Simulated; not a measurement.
Bulk crystal (LiNbO$_{3}$) after relaxation:

```xyz
10
Lattice="2.5976 1.4997 4.7275 -2.5976 1.4997 4.7275 0.0000 -2.9994 4.7275" Properties=species:S:1:pos:R:3 pbc="T T T"
Li    0.0000    0.0000    5.0594
Li    0.0000    0.0000    9.1230
Nb    0.0000    0.0000    2.0490
Nb    0.0000    0.0000   12.1334
O    -1.0282    1.6296    8.1957
O    -0.8972   -1.7052    8.1957
O     1.9253    0.0756    8.1957
O     1.0282   -1.6296    5.9867
O     0.8972    1.7052    5.9867
O    -1.9253   -0.0756    5.9867
```

Miller indices refer to the conventional cell of R-3 (No. 148), a = 5.195 Å, b = 5.195 Å, c = 14.182 Å, α = 90.00°, β = 90.00°, γ = 120.00°. The bulk's gap is 3.96 eV.

Computed with DFT PBEsol, scalar-relativistic, plane waves, PAW. Cutoff 420 eV, Gaussian smearing of 0.05 eV, no spin polarisation. A dipole correction acts along the normal.

A relaxed slab with low-index faces, about a nanometre thick, has these properties:

```yaml
Surface_energy_mean_of_both_faces: 0.79 J/m²
Gap_of_the_slab_on_the_mesh: 3.69 eV
Bulk_valence_band_top_under_the_vacuum_level: 7.69 eV
Bulk_conduction_band_bottom_under_the_vacuum_level: 3.72 eV
```

Task: Which low-index plane was cut, and which atoms end it?

Result: The (101) plane, with O in the top plane and O in the bottom one as cut, before relaxation. The planes from bottom to top: O, Li, O, Nb, O, O, Nb, O, Li, O, O, Li, O, Nb, O, O, Nb, O, Li, O, O, Li, O, Nb, O, O, Nb, O, Li, O.

The reference crystal is a form of LiNbO3, which isn't its usual structure.

Wall times, where recorded: PBEsol cell relaxation (10 atoms), 17 s; PBEsol single point (2 runs, 10 to 30 atoms), 15 to 68 s each; PBEsol relaxation (30 atoms), 9.6 min. They ran on 4 threads of Intel Xeon Platinum 8375C (Ice Lake). Launch command: `dft run input.yaml --threads 4 --pin off --max-ram 10240MiB --backend cpu --events-out ev --progress --plain --runs-dir out`. Each time covers all that its run computed. The hosts were shared with other jobs. The program was a development build.
